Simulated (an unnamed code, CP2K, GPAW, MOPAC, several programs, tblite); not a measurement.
**What each method gives for HgI (I4/mmm)**

A 4-atom cell of HgI started from a crystallographic database, relaxed with r2SCAN+rVV10 in the unnamed code, was computed with several methods. It is tetragonal, I4/mmm (No. 139); a = 4.890 Å, c = 11.753 Å in the conventional setting, 35.13 Å³ an atom. Hg has 1 Hg at 2.61 Å and 1 I at 2.77 Å; I has 1 Hg at 2.77 Å. No spin polarisation and no zero-point or thermal motion.

```yaml
crystal:
  lattice:
    - [-2.44504, 2.44504, 5.87636]
    - [2.44504, -2.44504, 5.87636]
    - [2.44504, 2.44504, -5.87636]
  atoms:
    - { symbol: Hg, position: [0.11115, 0.11115, 0.00000] }
    - { symbol: Hg, position: [0.88885, 0.88885, 0.00000] }
    - { symbol: I, position: [0.34669, 0.34669, 0.00000] }
    - { symbol: I, position: [0.65331, 0.65331, 0.00000] }
```

Gaps and times are for a single point on this cell; volume and bulk modulus come from each method's own relaxation or energy curve at fixed shape, which is too stiff where a cell has free coordinates or axes. Times are rough, from shared hosts (Arm Neoverse V2), and each method has its own mesh and cell size. A double dagger marks a value from a curve with shape and coordinates held. PM6 (MOPAC), PM7 (MOPAC), GFN1-xTB (tblite), GFN2-xTB (tblite) treat a cluster of cells at its zone centre, which samples few k points: where these miss a band edge, the gap comes out too large for that reason alone. Gaps from k meshes are read at a limited set of points (mesh, symmetry points, PBE's band edges), so each method's own least gap may be somewhat smaller. xTB and the PM methods were fitted mostly to molecules, and can miss a solid's gap by electronvolts. Minimal bases can be far off for gaps. Curves at held shape can't give the bulk modulus of a layered or molecular crystal, so none is listed. GLLB-SC's gap includes the derivative discontinuity. d marks a direct gap, i an indirect one (no mark: not told apart), a dash a value that wasn't computed or didn't pass its checks.

```csv
method,kind,gap (eV),own volume (Å³/atom),bulk modulus (GPa),atoms computed,processor time
GFN1-xTB (tblite),tight binding,3.26,36.50‡,–,32,
GFN2-xTB (tblite),tight binding,2.52,–,–,32,
PM7 (MOPAC),semi-empirical,7.03,–,–,32,
light PBE (260 eV and a coarse mesh),light plane-wave,1.38 i,–,–,4,3.4 s
PM6 (MOPAC),semi-empirical,5.97,–,–,32,
PBE/SZV (CP2K),small basis,1.86 i,–,–,4,
PBE,semilocal,1.39 i,–,–,4,18 s
PBE/DZVP (CP2K),small basis,1.33 i,38.14‡,–,4,
r2SCAN,semilocal,1.71 i,–,–,4,47 s
GLLB-SC (GPAW),model potential,2.24,–,–,4,
```

Against r2SCAN (1.71 eV) and with closed or daggered gaps left aside, the nearest gap at the points sampled is that of PBE/SZV (CP2K) (+0.15 eV) and the farthest that of PM7 (MOPAC) (+5.32 eV). r2SCAN is only a yardstick of convenience: semilocal gaps usually lie below measured ones, which GLLB-SC and hybrids aim to mend.

Runs without a result: PBE/single zeta (GPAW) (single point).

Spin-orbit coupling is left out; in compounds of Pb, Bi, Tl or Hg it can lower a gap by up to about 1 eV, split its edges or invert the bands.
